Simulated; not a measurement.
**Zr: the effect of functional**

The system is Zr.

```xyz
1
Lattice="-1.8220 1.8220 1.8220 1.8220 -1.8220 1.8220 1.8220 1.8220 -1.8220" Properties=species:S:1:pos:R:3 pbc="T T T"
Zr    0.0000    0.0000    0.0000
```

This isn't the form of Zr at room conditions, which is hcp.

The cell isn't the ideal one: volume scaled by 1.02.

Alike in all runs:

- Program: an electronic-structure code
- Task: single point
- Potentials or basis: built-in PAW
- k mesh: 10 × 10 × 10
- Occupations: fermi-dirac, width 0.05 eV
- Spin: no spin polarisation

One run gave: pressure -4.2 GPa. Which functional did it use?
A. PBEsol
B. LDA
C. r2SCAN

C.

| functional | cutoff | pressure (GPa) |
| --- | --- | --- |
| LDA | 420 eV (not typed: the program's choice for these potentials) | -11.0 |
| PBEsol | 420 eV (not typed: the program's choice for these potentials) | -8.3 |
| r2SCAN | 500 eV (not typed: the program's choice for these potentials) | -4.2 |

Caveats: the PAW data sets come from PBE, with cores solved anew for the run's functional, which leaves a small shift of forces and pressure.

Wall times: LDA single point, 0.44 s; PBEsol single point, 0.59 s; r2SCAN single point, 0.88 s. They ran on 2 threads of Arm Neoverse V2. Each time covers all that its run computed. The hosts were shared, and the program was a development build.
